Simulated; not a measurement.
# YF3 with indium replacing Y: do the settings matter for the field gradients?

Cell: a supercell of YF3 (space group P-3c1) built from a Materials Project structure (computed, not necessarily an observed phase), with all atoms left at the host's positions.

Space group P2 (No. 3); a = 6.9443, b = 6.7593, c = 11.7075 Å.

```
site  Wyckoff  site symmetry       x       y       z
  In       1a              2  0.0000  0.6545  0.0000
  Y2       1b              2  0.0000  0.1545  0.5000
  Y3       2e              1  0.0000  0.1727  0.8273
  Y4       2e              1  0.0000  0.6727  0.3273
  Y7       2e              1  0.5000  0.3273  0.6727
  Y8       2e              1  0.5000  0.8273  0.1727
 Y11       1c              2  0.5000  0.3455  0.0000
 Y12       1d              2  0.5000  0.8455  0.5000
 F13       2e              1  0.8289  0.8403  0.5334
 F14       2e              1  0.8289  0.3403  0.0334
 F15       2e              1  0.8289  0.2797  0.6534
 F16       2e              1  0.8289  0.7797  0.1534
 F17       2e              1  0.8289  0.8800  0.8131
 F18       2e              1  0.8289  0.3800  0.3131
 F19       2e              1  0.3289  0.1200  0.8131
 F20       2e              1  0.3289  0.6200  0.3131
 F21       2e              1  0.3289  0.7203  0.6534
 F22       2e              1  0.3289  0.2203  0.1534
 F23       2e              1  0.3289  0.1597  0.5334
 F24       2e              1  0.3289  0.6597  0.0334
 F37       2e              1  0.9320  0.5000  0.8333
 F38       2e              1  0.9320  0.0000  0.3333
 F39       2e              1  0.4320  0.5000  0.8333
 F40       2e              1  0.4320  0.0000  0.3333
 F45       1a              2  0.0000  0.0000  0.0000
 F46       1b              2  0.0000  0.5000  0.5000
 F47       1c              2  0.5000  0.0000  0.0000
 F48       1d              2  0.5000  0.5000  0.5000
```

One atom of each set is listed; the run and its k-mesh use a cell of 48 atoms with edges of 6.76, 13.52, 6.94 Å.

Reference run. Computed with an electronic-structure code: DFT, PBE, plane waves and PAW, scalar-relativistic, 420 eV cutoff, Γ-centred 3×3×3 k-points, Fermi–Dirac smearing 0.01 eV.

Task: The input is changed as follows: `hamiltonian.xc`: pbe → rpbe; `scf.eigensolver.kind`: not typed → davidson; `basis.ecutwfc`: not typed → 51.4 Ry. What happens to V_zz (10²¹ V/m²) and η?

Result: 

```csv
site,V_zz reference,η reference,V_zz changed,η changed
In,-2.70,0.99,-2.74,0.99
Y3,-3.37,0.91,-3.31,0.91
Y8,-3.12,0.95,-3.07,0.94
F14,-4.43,0.19,-4.54,0.16
F16,5.76,0.92,5.79,0.93
F24,6.21,0.74,6.24,0.76
F37,-7.15,0.72,-7.24,0.69
F40,-5.48,0.00,-5.62,0.00
F45,-6.22,0.87,-6.33,0.83
F46,-4.10,0.00,-4.27,0.00
F47,-4.18,0.01,-4.35,0.01
F48,-4.11,0.00,-4.28,0.00
```

The largest change of V_zz is on F46, from -4.10 to -4.27. In per cent, |V_zz| changes by +1 on In, -2 on Y, +1 to +4 on F (all sites that start above 0.5). The table leaves out 16 of the 28 sites, with |V_zz| up to 5.66; their tensors move by 0.14 at most along any direction. The statements above cover all sites. Its pressure is 9 GPa, against 4 GPa in the reference run. SCF iterations: 8 and 10.

On the reference run: The defect repeats with the cell of 48 atoms, so it feels its images: sites between two images don't show the values beside a lone defect, and zeros or small values of η there can come from the images' arrangement. F and Y carry a gradient in the pure host already, so the values there aren't the defect's effect alone. Without spin–orbit coupling (the program notes it for In and Y) the gradients can shift by some per cent, and by up to a factor of two, as the program warns. The neighbours have not yet relaxed around the defect (largest force 0.49 eV/Å), so a real crystal will differ.

Run times: of two timed runs behind this (inputs of 48 atoms), the shorter took 40 s of wall time and the longer 2.5 min, on 4 threads of Intel Xeon 6975P-C (Granite Rapids). Launch command: `dft run input.yaml --threads 4 --pin off --max-ram 8192MiB --backend cpu --events-out ev --progress --plain --runs-dir out`. The machines were shared, so the times are rough. The program was a development build.
